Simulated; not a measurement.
**Calculated quadrupolar parameters for PH₆NO₃**

The cell is a Materials Project structure (computed, not necessarily an observed phase).

```cif
data_structure
_symmetry_space_group_name_H-M 'P 1'
_symmetry_Int_Tables_number 1
_cell_length_a 6.3121
_cell_length_b 8.2897
_cell_length_c 8.9531
_cell_angle_alpha 90.000
_cell_angle_beta 119.002
_cell_angle_gamma 90.000
_cell_volume 409.73
loop_
_atom_site_label
_atom_site_type_symbol
_atom_site_fract_x
_atom_site_fract_y
_atom_site_fract_z
_atom_site_occupancy
H1 H 0.87024 0.45511 0.61442 1
H2 H 0.12976 0.95512 0.88558 1
H3 H 0.12976 0.54488 0.38558 1
H4 H 0.87024 0.04489 0.11442 1
H5 H 0.83149 0.77771 0.46181 1
H6 H 0.16850 0.27771 0.03819 1
H7 H 0.16850 0.22229 0.53819 1
H8 H 0.83149 0.72229 0.96181 1
H9 H 0.35919 0.76957 0.68067 1
H10 H 0.64081 0.26956 0.81933 1
H11 H 0.64081 0.23044 0.31933 1
H12 H 0.35919 0.73043 0.18067 1
H13 H 0.34913 0.85247 0.50144 1
H14 H 0.65087 0.35247 0.99856 1
H15 H 0.65087 0.14753 0.49856 1
H16 H 0.34913 0.64753 0.00144 1
H17 H 0.29026 0.96591 0.63533 1
H18 H 0.70974 0.46591 0.86467 1
H19 H 0.70974 0.03409 0.36467 1
H20 H 0.29026 0.53409 0.13534 1
H21 H 0.57586 0.90356 0.69522 1
H22 H 0.42413 0.40356 0.80478 1
H23 H 0.42413 0.09644 0.30478 1
H24 H 0.57586 0.59644 0.19522 1
P25 P 0.94171 0.60941 0.68947 1
P26 P 0.05828 0.10941 0.81053 1
P27 P 0.05828 0.39059 0.31053 1
P28 P 0.94171 0.89059 0.18947 1
N29 N 0.39609 0.87198 0.62837 1
N30 N 0.60391 0.37198 0.87163 1
N31 N 0.60391 0.12802 0.37163 1
N32 N 0.39609 0.62802 0.12837 1
O33 O 0.77439 0.73158 0.54161 1
O34 O 0.22561 0.23158 0.95839 1
O35 O 0.22561 0.26842 0.45839 1
O36 O 0.77439 0.76842 0.04161 1
O37 O 0.86331 0.62120 0.82555 1
O38 O 0.13669 0.12120 0.67445 1
O39 O 0.13669 0.37880 0.17445 1
O40 O 0.86331 0.87880 0.32555 1
O41 O 0.21108 0.62996 0.75112 1
O42 O 0.78892 0.12995 0.74888 1
O43 O 0.78892 0.37005 0.24888 1
O44 O 0.21108 0.87004 0.25112 1
```

Atoms are numbered from 1 in the order listed; like atoms form one site, named after its first atom.

All values are calculated (DFT, PBE, plane waves and PAW, scalar-relativistic, 420 eV cutoff, Γ-centred 4×3×3 k-points, Fermi–Dirac smearing 0.02 eV), not measured.

Conventions: |V_zz| ≥ |V_yy| ≥ |V_xx|, η = (V_xx − V_yy)/V_zz, C_Q = eQV_zz/h. ν_Q = 3|C_Q|/[2I(2I − 1)].

H-2: I = 1, Q = 2.858 mb; ¹⁴N: I = 1, Q = 20.44 mb; ¹⁷O: I = 5/2, Q = -25.58 mb. Q values from Pyykkö, Mol. Phys. 116, 1328 (2018).

Q: Which values are expected at the nuclei?

A: 

```
site  atoms (order as listed)                               first shell  C_Q (MHz)     η  ν_Q (MHz)
  H1               1, 2, 3, 4                             1 P at 1.41 Å      0.114  0.00      0.172
  H5               5, 6, 7, 8         1 O at 1.02 Å; also 1 O at 1.57 Å      0.166  0.09      0.249
  H9            9, 10, 11, 12         1 N at 1.05 Å; also 1 O at 1.78 Å      0.168  0.02      0.252
 H13           13, 14, 15, 16         1 N at 1.04 Å; also 1 O at 1.98 Å      0.189  0.03      0.284
 H17           17, 18, 19, 20         1 N at 1.05 Å; also 1 O at 1.75 Å      0.166  0.02      0.249
 H21           21, 22, 23, 24         1 N at 1.03 Å; also 1 O at 2.22 Å      0.219  0.03      0.329
   N           29, 30, 31, 32                        4 H at 1.03–1.05 Å     -0.432  0.97      0.649
 O33           33, 34, 35, 36  1 H at 1.02 Å, 1 P at 1.59 Å, angle 120°      -7.05  0.64       1.06
 O37           37, 38, 39, 40    1 P at 1.52 Å; also 2 H at 1.57–1.75 Å      -5.33  0.28      0.800
 O41           41, 42, 43, 44    1 P at 1.52 Å; also 2 H at 1.78–1.98 Å      -4.56  0.09      0.684
```

At H9, H13, H17 and H21 V_zz points along its bond to N (within 3°) in each case. At H1, O37 and O41 V_zz points along its bond to P (within 2°) in each case. At H5 V_zz points along its bond to O (within 2°).

P has no stable isotope with a ground-state quadrupole moment in the table, so these sites are left out.

The lattice is static: at room temperature ammonium may turn and average the couplings of its hydrogen. Where η is near 1 the sign of V_zz means little.

The run behind this (44 atoms in its input) took 62 s (wall time) on one thread of Arm Neoverse V2. The command was `dft run input.yaml --threads 1 --pin off --max-ram 2560MiB --backend cpu --events-out ev --progress --plain --runs-dir out`. The host was shared, so the time is rough. The program was a development build.
